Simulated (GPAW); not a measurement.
# CrN (F-43m) in GPAW: convergence with k mesh

Aim: find how far k mesh must go before the results for CrN settle, at LDA. This setting moves, with any that are tied to it; all else stays.

Program: GPAW 26.7.0. These are calculated values, not measurements. Logs are shortened: lines on timing, memory, paths and dates and some standing lists are left out, and cuts for length are marked. The log counts tension as positive stress, the text compression.

**1. The structure**

The structure is cubic, space group F-43m (No. 216). The conventional cell has a = 4.400 Å, b = 4.400 Å, c = 4.400 Å, α = 90.00°, β = 90.00°, γ = 90.00°. Cr (site symmetry -43m) is surrounded by 4 N at 1.91 Å. Around N (site symmetry -43m) lie 4 Cr at 1.91 Å.

The cell comes from a database or a generator and needn't be the stable form of this composition.

**2. With k mesh 2 × 2 × 2**

The input, run.py:

```python
from ase.dft.bandgap import bandgap
from ase.io import read, write
from ase.units import GPa
from gpaw import GPAW, PW

atoms = read('CrN.xyz')
atoms.set_initial_magnetic_moments([3.0, 0.0])

calc = GPAW(mode=PW(800),
            xc='LDA',
            kpts={'size': (2, 2, 2), 'gamma': True},
            occupations={'name': 'fermi-dirac', 'width': 0.05},
            nbands=15,
            convergence={'density': 1e-05, 'energy': 1e-05},
            maxiter=100,
            txt='gpaw.txt')
atoms.calc = calc
energy = atoms.get_potential_energy()
forces = atoms.get_forces()
stress = atoms.get_stress()
calc.write('gs.gpw')
write('result.traj', atoms)
print(f'Energy: {energy:.6f} eV')
print('Forces (eV/A):')
print(forces.round(4))
print('Stress (GPa):', (stress / GPa).round(3))
print('Moments:', calc.get_magnetic_moments().round(3))
print('Fermi level:', round(calc.get_fermi_level(), 4), 'eV')
print(f'Gap: {bandgap(calc)[0]:.4f} eV, direct: {bandgap(calc, direct=True)[0]:.4f} eV')
```

The input, CrN.xyz:

```xyz
2
Lattice="0.0000000000 2.1998582200 2.1998582200 2.1998582200 0.0000000000 2.1998582200 2.1998582200 2.1998582200 0.0000000000" Properties=species:S:1:pos:R:3 pbc="T T T"
Cr     3.2997873300      3.2997873300      3.2997873300
N      0.0000000000      0.0000000000      0.0000000000
```

Potentials or basis: the program's PAW data sets (release 1.2.1) made for this functional, pw.

The run is started by

```
$ OMP_NUM_THREADS=1 python run.py
```

gpaw.txt:

```text
__  _  _
 | _ |_)|_||  |
 |__||  | ||/\| - 26.7.0

Input parameters:
  mode=PW(ecut=800.0),
  convergence={'density': 1e-05, 'energy': 1e-05},
  kpts=MonkhorstPack(size=(2, 2, 2), gamma=True),
  maxiter=100,
  nbands=15,
  occupations=Occupations(name='fermi-dirac', width=0.05),
  xc=XC(name='LDA')

Diagonalizing LCAO Hamiltonian
Converting LCAO to pw mode

                 Cr

       N

Atoms  # Å, Bohr magnetons
|   | symbol |        x |        y |        z |    initial magnetic moments |
|---|--------|----------|----------|----------|-----------------------------|
| 0 |     Cr | 3.299787 | 3.299787 | 3.299787 | ( 0.0000,  0.0000,  3.0000) |
| 1 |      N | 0.000000 | 0.000000 | 0.000000 | ( 0.0000,  0.0000,  0.0000) |

Unit cell  # Å
| periodic |        x |        y |        z |  lengths |    angles |
|----------|----------|----------|----------|----------|-----------|
|      yes | 0.000000 | 2.199858 | 2.199858 | 3.111069 | 60.000000 |
|      yes | 2.199858 | 0.000000 | 2.199858 | 3.111069 | 60.000000 |
|      yes | 2.199858 | 2.199858 | 0.000000 | 3.111069 | 60.000000 |

Number of symmetries: 24
Symmetry operations  # r_c * U_cc + t_c -> r_c
|    | kind |            matrix            |
|----|------|------------------------------|
|  0 |  E   |  1, 0, 0,  0, 1, 0,  0, 0, 1 |
|  1 |  σ   |  1, 0, 0,  0, 0, 1,  0, 1, 0 |
|  2 |  σ   |  1, 0,-1,  0, 1,-1,  0, 0,-1 |
|  3 |  C3  |  1, 0,-1,  0, 0,-1,  0, 1,-1 |
|  4 |  C3  |  1,-1, 0,  0,-1, 1,  0,-1, 0 |
|  5 |  σ   |  1,-1, 0,  0,-1, 0,  0,-1, 1 |
|  6 |  σ   |  0, 1, 0,  1, 0, 0,  0, 0, 1 |
|  7 |  C3  |  0, 1, 0,  0, 0, 1,  1, 0, 0 |
|  8 |  C2  |  0, 1,-1,  1, 0,-1,  0, 0,-1 |
|  9 |  S4  |  0, 1,-1,  0, 0,-1,  1, 0,-1 |
| 10 |  C3  |  0, 0, 1,  1, 0, 0,  0, 1, 0 |
| 11 |  σ   |  0, 0, 1,  0, 1, 0,  1, 0, 0 |
| 12 |  S4  |  0, 0,-1,  1, 0,-1,  0, 1,-1 |
| 13 |  C3  |  0, 0,-1,  0, 1,-1,  1, 0,-1 |
| 14 |  S4  |  0,-1, 1,  1,-1, 0,  0,-1, 0 |
| 15 |  C2  |  0,-1, 1,  0,-1, 0,  1,-1, 0 |
| 16 |  C3  |  0,-1, 0,  1,-1, 0,  0,-1, 1 |
| 17 |  S4  |  0,-1, 0,  0,-1, 1,  1,-1, 0 |
| 18 |  S4  | -1, 1, 0, -1, 0, 1, -1, 0, 0 |
| 19 |  C3  | -1, 1, 0, -1, 0, 0, -1, 0, 1 |
| 20 |  C3  | -1, 0, 1, -1, 1, 0, -1, 0, 0 |
| 21 |  S4  | -1, 0, 1, -1, 0, 0, -1, 1, 0 |
| 22 |  σ   | -1, 0, 0, -1, 1, 0, -1, 0, 1 |
| 23 |  C2  | -1, 0, 0, -1, 0, 1, -1, 1, 0 |

BZ-sampling:
  Number of BZ points: 8
  Number of IBZ points: 3

  Monkhorst-Pack size: [2, 2, 2]
  Monkhorst-Pack shift: [0.25, 0.25, 0.25]

K-points  # in reciprocal-cell coordinates
|   |                                coordinates |     weight |
|---|--------------------------------------------|------------|
| 0 | (  0.00000000,   0.00000000,   0.00000000) | 0.12500000 |
| 1 | (  0.50000000,   0.50000000,   0.00000000) | 0.37500000 |
| 2 | (  0.50000000,   0.50000000,   0.50000000) | 0.50000000 |

Plane wave coefficients: 1106
Cutoff: 800.0 eV

Spin-components: 2 (collinear spins)
Bands:           15
Projectors:      11
Spin-degeneracy: 1
Datatype:        complex128

Parallelization:
  kpt:    1
  domain: 1
  band:   1

Density:
  Valence electrons: 11.0
  Components: 2
  Grid points: [21 21 21]
  Charge: 0.0  # |e|

Potential:
  Grid points: [21 21 21]

species:
  Cr:
    name:    Chromium
    Z:       24.0
    valence: 6
    core:    18
    charge:  0.0  # [|e|]
    compensation charges:
      type: gauss
      rc: 0.35  # [Å]
      lmax: 2
    cutoffs:
      filter: 2.14  # [Å]
      core: 3.04  # [Å]
    projectors
    | kind |    occ | energy [eV] | rcut [Å] |
    |------|--------|-------------|----------|
    |   4s |  1.000 |      -4.191 |    1.164 |
    |   4p |  0.000 |      -1.079 |    1.217 |
    |   3d |  5.000 |      -3.128 |    1.111 |
    |    s |        |      23.021 |    1.164 |
    |    p |        |      26.132 |    1.217 |
    |    d |        |      24.083 |    1.111 |

    Using partial waves for Cr as LCAO basis

  N:
    name:    Nitrogen
    Z:       7.0
    valence: 5
    core:    2
    charge:  0.0  # [|e|]
    compensation charges:
      type: gauss
      rc: 0.18  # [Å]
      lmax: 2
    cutoffs:
      filter: 1.11  # [Å]
      core: 0.96  # [Å]
    projectors
    | kind |    occ | energy [eV] | rcut [Å] |
    |------|--------|-------------|----------|
    |   2s |  2.000 |     -18.420 |    0.603 |
    |   2p |  3.000 |      -7.237 |    0.529 |
    |    s |        |       8.791 |    0.603 |
    |    p |        |      19.974 |    0.529 |
    |    d |        |       0.000 |    0.577 |

    Using partial waves for N as LCAO basis

Reference energy: -29997.557805  # eV

eigensolver:
  PPCG
  Converge bands: occupied
  niter=2

density mixing:
  MSR1-Mixer
  Pratt-step length: 0.05
  Maximum mixing coefficient: 0.75
  Old densities: 10
  SVD Regularization: 0.005
  Good broyden scale: 1.0
  Trust region scale: 1.0
  Backstep threshold: 4.0
  History deletion threshold: 6.0
  Fourier metric: weight=20.0, sigma=0.015

occupation numbers:
  Fermi-Dirac:
    width: 0.0500  # eV

poisson solver:
  ecut: 6400.0  # eV

xc functional:
  name: None

convergence criteria:
- Maximum integral of absolute [dens]ity change: 1e-05 electrons / valence electron
- Maximum [total energy] change in last 3 cyles: 1e-05 eV / valence electron
- Maximum integral of absolute [eigenst]ate change: 4e-08 eV^2 / valence electron
maximum number of iterations: 100

SCF iterations
|iter     | |      energy | eigst |  dens |  magmom |
|---------|-|-------------|-------|-------|---------|
|iter:   1| |  -21.166192 | +0.40 |       |  +2.9892|
|iter:   2| |  -20.796696 | -1.48 | -0.58 |  +2.9523|
|iter:   3| |  -20.117189 | -0.49 | -0.63 |  +2.6773|
|iter:   4| |  -20.123301 | -1.90 | -0.97 |  +2.4948|
|iter:   5| |  -20.126742 | -2.26 | -1.21 |  +2.3673|
|iter:   6| |  -20.134004 | -3.10 | -1.55 |  +2.2553|
|iter:   7| |  -20.134244 | -4.55 | -2.35 |  +2.2477|
|iter:   8| |  -20.134263 | -5.28 | -2.71 |  +2.2488|
|iter:   9| |  -20.134262c| -6.56 | -3.48 |  +2.2496|
|iter:  10| |  -20.134261c| -6.95 | -3.81 |  +2.2501|
|iter:  11| |  -20.134261c| -8.23c| -4.71 |  +2.2500|
|iter:  12| |  -20.134261c| -8.67c| -5.27c|  +2.2500|

Converged in 12 steps
Energy contributions relative to reference atoms: (reference = -29997.557805)

Energy contributions:
  Kinetic:           3.758751
  Coulomb:          -9.060023
  Zero:              0.275562
  External:          0.000000
  Xc:              -15.102259
  Entropy:          -0.012585
  Spinorbit:         0.000000
  ----------------------------
  Free energy:     -20.140553
  Extrapolated:    -20.134261

dipole moment: (-7.290675, -7.290675, -7.290675)  # |e|*Ang

Total magnetic moment: (0.000000, 0.000000, 2.249997)

Local magnetic moments
|        x |        y |         z |
|----------|----------|-----------|
| 0.000000 | 0.000000 |  2.215184 |  # Cr   0
| 0.000000 | 0.000000 | -0.055488 |  # N    1

Fermi level: 8.944
Eigenvalues  # (at kpt = [0.000, 0.000, 0.000])
| band index |      eig [eV] | occ [0-1] |      eig [eV] | occ [0-1] |
|------------|---------------|-----------|---------------|-----------|
|          0 |        -7.654 |     1.000 |        -7.587 |     1.000 |
|          1 |         2.989 |     1.000 |         3.606 |     1.000 |
|          2 |         2.989 |     1.000 |         3.606 |     1.000 |
|          3 |         2.989 |     1.000 |         3.606 |     1.000 |
|          4 |         7.341 |     1.000 |         9.640 |     0.000 |
|          5 |         7.341 |     1.000 |         9.640 |     0.000 |
|          6 |        11.356 |     0.000 |        11.610 |     0.000 |
|          7 |        12.721 |     0.000 |        13.822 |     0.000 |
|          8 |        12.721 |     0.000 |        13.822 |     0.000 |
|          9 |        12.721 |     0.000 |        13.822 |     0.000 |
|         10 |        14.345 |     0.000 |        15.068 |     0.000 |
|         11 |        16.690 |     0.000 |        18.476 |     0.000 |
|         12 |        16.690 |     0.000 |        18.476 |     0.000 |
|        ... |               |           |               |           |
|         14 |        23.773 |     0.000 |        24.406 |     0.000 |

No gap
No difference between direct/indirect transitions

Forces  # eV/Ang
|        x |        y |        z |
|----------|----------|----------|
| -0.00000 |  0.00000 |  0.00000 |  # Cr   0
|  0.00000 | -0.00000 | -0.00000 |  # N    1

Stress tensor  # eV/Ang^3
|         x |         y |        z |
|-----------|-----------|----------|
|  0.010337 | -0.000000 | 0.000000 |
| -0.000000 |  0.010337 | 0.000000 |
|  0.000000 |  0.000000 | 0.010337 |

# Writing to gs.gpw (mode='')
```

Wall time 4.2 s (1 thread of Arm Neoverse V2, shared host); peak memory 0.14 GiB.

Results:

* Free energy: -20.1406 eV
* Pressure: -1.7 GPa
* Band gap on the k mesh: none (metal or under the smearing width)
* Net moment: 2.25 μB per cell
* Site moments: Cr +2.22; N -0.06 μB

**3. With k mesh 3 × 3 × 3**

Changes to run.py since step 2:

```diff
@@ -10,3 +10,3 @@
             xc='LDA',
-            kpts={'size': (2, 2, 2), 'gamma': True},
+            kpts={'size': (3, 3, 3), 'gamma': True},
             occupations={'name': 'fermi-dirac', 'width': 0.05},
```

CrN.xyz is that of step 2.

Potentials or basis: the program's PAW data sets (release 1.2.1) made for this functional, pw.

The run is started by

```
$ OMP_NUM_THREADS=1 python run.py
```

Run time: 5.4 s. Hardware: 1 thread of Arm Neoverse V2, shared host; peak memory 0.14 GiB.

Results:

```
Free energy            : -20.9213 eV
Pressure               : -19.5 GPa
Band gap on the k mesh : none (metal or under the smearing width)
Net moment             : 1.61 μB per cell
Site moments           : Cr +1.58; N -0.05 μB
```

**4. With k mesh 4 × 4 × 4**

Changes to run.py since step 3:

```diff
@@ -10,3 +10,3 @@
             xc='LDA',
-            kpts={'size': (3, 3, 3), 'gamma': True},
+            kpts={'size': (4, 4, 4), 'gamma': True},
             occupations={'name': 'fermi-dirac', 'width': 0.05},
```

CrN.xyz is that of step 3.

The run is started by

```
$ OMP_NUM_THREADS=1 python run.py
```

It took 7.9 s on 1 thread of Arm Neoverse V2, shared host; peak memory 0.14 GiB.

What came out:

```yaml
Free_energy: -20.6996 eV
Pressure: -15.4 GPa
Band_gap_on_the_k_mesh: none (metal or under the smearing width)
Net_moment: 1.78 μB per cell
Site_moments: Cr +1.77; N -0.06 μB
```

**5. With k mesh 5 × 5 × 5**

Changes to run.py since step 4:

```diff
@@ -10,3 +10,3 @@
             xc='LDA',
-            kpts={'size': (4, 4, 4), 'gamma': True},
+            kpts={'size': (5, 5, 5), 'gamma': True},
             occupations={'name': 'fermi-dirac', 'width': 0.05},
```

CrN.xyz is that of step 4.

The run is started by

```
$ OMP_NUM_THREADS=1 python run.py
```

Wall time 12 s (1 thread of Arm Neoverse V2, shared host); peak memory 0.15 GiB.

The run converged. Its results:

```
Free energy            : -20.7080 eV
Pressure               : -20.2 GPa
Band gap on the k mesh : none (metal or under the smearing width)
Net moment             : 1.30 μB per cell
Site moments           : Cr +1.33; N -0.05 μB
```

**6. With k mesh 7 × 7 × 7**

Changes to run.py since step 5:

```diff
@@ -10,3 +10,3 @@
             xc='LDA',
-            kpts={'size': (5, 5, 5), 'gamma': True},
+            kpts={'size': (7, 7, 7), 'gamma': True},
             occupations={'name': 'fermi-dirac', 'width': 0.05},
```

CrN.xyz is that of step 5.

Potentials or basis: the program's PAW data sets (release 1.2.1) made for this functional, pw.

The run is started by

```
$ OMP_NUM_THREADS=1 python run.py
```

Wall time 17 s (1 thread of Arm Neoverse V2, shared host); peak memory 0.15 GiB.

Results (log left out):

| Property | Result |
| --- | --- |
| Free energy | -20.7052 eV |
| Pressure | -16.3 GPa |
| Band gap on the k mesh | none (metal or under the smearing width) |
| Net moment | 1.72 μB per cell |
| Site moments | Cr +1.69; N -0.05 μB |

**7. With k mesh 8 × 8 × 8**

Changes to run.py since step 6:

```diff
@@ -10,3 +10,3 @@
             xc='LDA',
-            kpts={'size': (7, 7, 7), 'gamma': True},
+            kpts={'size': (8, 8, 8), 'gamma': True},
             occupations={'name': 'fermi-dirac', 'width': 0.05},
```

CrN.xyz is that of step 6.

The run is started by

```
$ OMP_NUM_THREADS=1 python run.py
```

Wall time 24 s (1 thread of Arm Neoverse V2, shared host); peak memory 0.16 GiB.

It converged, with:

```yaml
Free_energy: -20.7069 eV
Pressure: -17.1 GPa
Band_gap_on_the_k_mesh: none (metal or under the smearing width)
Net_moment: 1.64 μB per cell
Site_moments: Cr +1.63; N -0.05 μB
```

**8. With k mesh 9 × 9 × 9**

Changes to run.py since step 7:

```diff
@@ -10,3 +10,3 @@
             xc='LDA',
-            kpts={'size': (8, 8, 8), 'gamma': True},
+            kpts={'size': (9, 9, 9), 'gamma': True},
             occupations={'name': 'fermi-dirac', 'width': 0.05},
```

CrN.xyz is that of step 7.

The run is started by

```
$ OMP_NUM_THREADS=1 python run.py
```

It took 28 s on 1 thread of Arm Neoverse V2, shared host; peak memory 0.16 GiB.

Results (log left out):

| Property | Result |
| --- | --- |
| Free energy | -20.7031 eV |
| Pressure | -15.7 GPa |
| Band gap on the k mesh | none (metal or under the smearing width) |
| Net moment | 1.78 μB per cell |
| Site moments | Cr +1.74; N -0.05 μB |

**9. With k mesh 11 × 11 × 11**

Changes to run.py since step 8:

```diff
@@ -10,3 +10,3 @@
             xc='LDA',
-            kpts={'size': (9, 9, 9), 'gamma': True},
+            kpts={'size': (11, 11, 11), 'gamma': True},
             occupations={'name': 'fermi-dirac', 'width': 0.05},
```

CrN.xyz is that of step 8.

Potentials or basis: the program's PAW data sets (release 1.2.1) made for this functional, pw.

The run is started by

```
$ OMP_NUM_THREADS=1 python run.py
```

Run time: 43 s. Hardware: 1 thread of Arm Neoverse V2, shared host; peak memory 0.18 GiB.

Results (log left out):

| Quantity | Value |
| --- | --- |
| Free energy | -20.7056 eV |
| Pressure | -16.1 GPa |
| Band gap on the k mesh | none (metal or under the smearing width) |
| Net moment | 1.75 μB per cell |
| Site moments | Cr +1.72; N -0.05 μB |

**10. With k mesh 14 × 14 × 14**

Changes to run.py since step 9:

```diff
@@ -10,3 +10,3 @@
             xc='LDA',
-            kpts={'size': (11, 11, 11), 'gamma': True},
+            kpts={'size': (14, 14, 14), 'gamma': True},
             occupations={'name': 'fermi-dirac', 'width': 0.05},
```

CrN.xyz is that of step 9.

The run is started by

```
$ OMP_NUM_THREADS=1 python run.py
```

Wall time 78 s (1 thread of Arm Neoverse V2, shared host); peak memory 0.22 GiB.

It converged, with:

| Item | Value |
| --- | --- |
| Free energy | -20.7049 eV |
| Pressure | -16.2 GPa |
| Band gap on the k mesh | none (metal or under the smearing width) |
| Net moment | 1.73 μB per cell |
| Site moments | Cr +1.70; N -0.05 μB |

**11. The series at a glance**

```tsv
k mesh	energy less the tightest run, at zero smearing (meV/atom)	pressure (GPa)	largest site moment (μB)	SCF cycles	CPU time (s)	peak memory (GiB)
2 × 2 × 2	281.92	-1.66	2.22	12	4.2	0.14
3 × 3 × 3	-106.62	-19.53	1.58	14	5.4	0.14
4 × 4 × 4	2.97	-15.40	1.77	13	7.9	0.14
5 × 5 × 5	-0.55	-20.23	1.33	16	12	0.15
7 × 7 × 7	0.29	-16.31	1.69	13	17	0.15
8 × 8 × 8	-1.29	-17.15	1.63	13	24	0.16
9 × 9 × 9	1.02	-15.73	1.74	13	28	0.16
11 × 11 × 11	-0.48	-16.07	1.72	13	43	0.18
14 × 14 × 14	0.00	-16.22	1.70	13	78	0.22
```

Against the tightest run, the energy stays within 1 meV/atom from 11 × 11 × 11 on; the largest site moment stays within 0.02 μB from 11 × 11 × 11 on. Not settled before the last step: the pressure (to 0.1 GPa). Meshes of other sizes hit other points, so gaps and Fermi surfaces needn't settle smoothly. The tightest run that finished is the yardstick and may itself not be fully converged.

Caveats: so large a pressure means that the cell lies far from this level's equilibrium, or that cutoff or potentials fall short; a cell with one magnetic atom can't hold antiferromagnetic order, which such compounds often take.
